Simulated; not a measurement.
MnI2:

```
I Mn
1.0
     4.16000    0.00000    0.00000
    -2.08000    3.60267    0.00000
     0.00000    0.00000    6.82000
I Mn
2 1
Direct
  0.66667 0.33333 0.75000
  0.33333 0.66667 0.25000
  0.00000 0.00000 0.00000
```

Base run:

- Program: an electronic-structure code
- Functional: PBE0
- Potentials or basis: built-in PAW
- Cutoff: 420 eV (not typed: the program's choice for these potentials)
- k mesh: 6 × 6 × 4
- Occupations: fermi-dirac, width 0.05 eV
- Spin: collinear spin, ferromagnetic start
- Starting moments: [0.0, 0.0, 4.0] μB

Its results: band gap on the k mesh 3.92 eV, indirect (least direct gap 4.10 eV); pressure -0.3 GPa; net moment 5.00 μB per cell; site moments I +0.06; Mn +4.66 μB; largest force 0.355 eV/Å.

The run is repeated on the same cell with these changes: functional from PBE0 to HSE06. What comes out?

Band gap on the k mesh 3.21 eV, indirect (least direct gap 3.38 eV); pressure -0.3 GPa; net moment 5.00 μB per cell; site moments I +0.06; Mn +4.65 μB; largest force 0.360 eV/Å.

Caveats: the magnetic or orbital state may not be the lowest; spin-orbit coupling is left out, which moves the levels of the heavy elements; the cell's inner coordinates are idealised or old, which leaves forces on the atoms; this functional lacks dispersion, which binds the layers, so the pressure and a relaxed spacing across them are unreliable; the PAW data sets come from PBE, with cores solved anew for the run's functional, which leaves a small shift of forces and pressure; the thresholds are loose for stress.

Wall times with 3 atoms in the input: HSE06 band structure, 2.9 min; PBE0 band structure, 4.1 min. They ran on one NVIDIA H100 GPU, with 2 threads of AMD EPYC 7R13 (Zen 3). The times give a sense of scale, and aren't a controlled comparison. The hosts were shared with other jobs. The program was a development build.
